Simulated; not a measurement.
**MgSe: the gap against volume**

MgSe, F-43m, a = 5.995 Å. This isn't the usual stable structure of the compound. The program: PBE, PAW, 420 eV, Γ-centred 8×8×8 mesh on 2 atoms, Gaussian smearing 0.02 eV; no spin polarisation. Symmetry fixes shape and atoms, so the cell is only scaled; x = ln(V/V0) with V0 = 26.933 Å³/atom. The gap is read at the mesh points alone.

```tsv
x	gap y (eV)
-0.1278	3.115
-0.0943	2.959
-0.0619	2.813
-0.0305	2.674
0.0000	2.544
0.0296	2.420
0.0583	2.304
0.0953	?
```

Problem. Fit a straight line to the other rows, give the volume deformation potential of the gap and its pressure coefficient, and predict the missing gap. B0 = 44.9 GPa.

Solution. Means x = -0.03237, y = 2.6899; Σ(Δx)² = 0.02693, ΣΔxΔy = -0.1173; the slope is their ratio. y = 2.5488 − 4.3576 x. The slope is the deformation potential a = dE_g/d ln V = -4.36 eV, and dE_g/dP = −a/B0 = 97.1 meV/GPa. At x = 0.0953 the fit asked for gives 2.134 eV. The run gave 2.157 eV, so the fit is 0.023 eV too low, 2.4 % of the span of the series, against an rms of 0.006 eV on the fitted rows. The row lies outside the fitted range. With a term in x² added, a fit to the same known rows predicts 2.158 eV, so most of the miss is curvature that the known rows already hold.

Spin-orbit coupling is left out; it would lift a valence top of Se p states by 0.1 to 0.15 eV. Semilocal functionals give gaps under the measured ones; changes of the gap mostly carry over better.

Wall time of the runs with 2 atoms in the input, where recorded: PBE single point (7 runs), 1.4 to 2 s each on one thread of Intel Xeon Platinum 8488C (Sapphire Rapids); PBE cell relaxation, 19 s on one thread of Arm Neoverse N1. This isn't a like-for-like benchmark. The hosts were shared, and the program was a development build.
